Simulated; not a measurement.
# LaCo2B2 (I4/mmm): equation of state

The task here is to estimate one member of a computed series from the others.

The COD entry's cell or inner coordinates are ideal or old and differ from later refinements, so a difference from it is no clean test against experiment.

Method: DFT PBE, scalar-relativistic, plane waves, PAW.

## The structure to begin with

It takes space group I4/mmm (No. 139, tetragonal). Conventional cell: a = 3.597 Å, b = 3.597 Å, c = 10.269 Å, α = 90.00°, β = 90.00°, γ = 90.00°. Around La (site symmetry 4/mmm) lie 10 B at 3.07 to 3.42 Å and 8 Co at 3.13 Å. Around Co (site symmetry -4m2) lie 4 B at 1.99 Å. Around B (site symmetry 4mm) lie 4 Co at 1.99 Å.

Coordinates:

```
CELL_PARAMETERS angstrom
-1.79861 1.79861 5.13428
1.79861 -1.79861 5.13428
1.79861 1.79861 -5.13428
ATOMIC_POSITIONS crystal
La 0.00000 0.00000 0.00000
Co 0.75000 0.25000 0.50000
Co 0.25000 0.75000 0.50000
B 0.33276 0.33276 0.00000
B 0.66724 0.66724 0.00000
```

This cell comes from an earlier session at PBE: 13.288 Å³/atom at 0.01 GPa, on a 16×16×16 mesh.

Volume factors to run: 0.980, 1.020, 0.960, 1.040.

The first run:

The input, input.yaml:

```yaml
crystal:
  lattice:
    - [-1.7865430337, 1.7865430337, 5.0998216892]
    - [1.7865430337, -1.7865430337, 5.0998216892]
    - [1.7865430337, 1.7865430337, -5.0998216892]
  atoms:
    - { symbol: La, position: [0.0, 0.0, 0.0] }
    - { symbol: Co, position: [0.75, 0.25, 0.5] }
    - { symbol: Co, position: [0.25, 0.75, 0.5] }
    - { symbol: B, position: [0.3327612505, 0.3327612505, 0.0] }
    - { symbol: B, position: [0.6672387495, 0.6672387495, 0.0] }
basis:
  ecutwfc: 420
  ecutrho_ratio: 4
kpoints:
  mp_grid: { grid: [16, 16, 16] }
hamiltonian:
  xc: pbe
scf:
  occupations: { method: gaussian, width: 0.05 }
output:
  forces: true
  stress: true
  eigenvalues: true
relax:
  f_tol: 0.01
  max_steps: 40
  cell: { stress_tol: 0.1, fix: [volume] }
```

Launch:

```sh
dft run input.yaml --threads 2 --pin off --max-ram 5120MiB --backend cpu --events-out ev --progress --plain --runs-dir out
```

Steps of the session up to this table: Scaling the volume by 0.980; At 1.020 of the relaxed volume; Volume × 0.960; Scaling the volume by 1.040.

One of the session's tables, all rows but one given; the rest of the session is left out.

```
volume (Å³/atom)  energy (meV/atom)  pressure (GPa)
          12.756               9.42            5.88
          13.022                  ?               ?
          13.288               0.00            0.01
          13.553               2.09           -2.49
          13.819               8.14           -4.76
```

Q: Estimate the row for volume (Å³/atom) = 13.022 from the others.

Worked estimate for «energy (meV/atom)». A straight line through the neighbours (12.756, 9.42) and (13.288, 0.00) gives 9.42 + (0.00 − 9.42) × (13.022 − 12.756) / (13.288 − 12.756) = 4.71; a parabola fitted to 3 rows on both sides gives 2.44.

The run gave: energy (meV/atom): 2.29; pressure (GPa): 2.81. In «energy (meV/atom)» the line misses by +2.42 and the parabola by +0.15.

volume (Å³/atom), energy (meV/atom) and a bar:
```
    12.76        9.4 ##############################
    13.02        2.3 #######
    13.29        0.0 
    13.55        2.1 #######
    13.82        8.1 ##########################
```

Wall times with 5 atoms in the input, where recorded: PBE fixed-volume relaxation (4 runs), 2.1 to 2.9 min each; PBE single point, 3.1 min. They ran on 2 threads of AMD EPYC (Zen 3). This isn't a like-for-like benchmark. The hosts were shared, so the times are rough. The program was a development build.
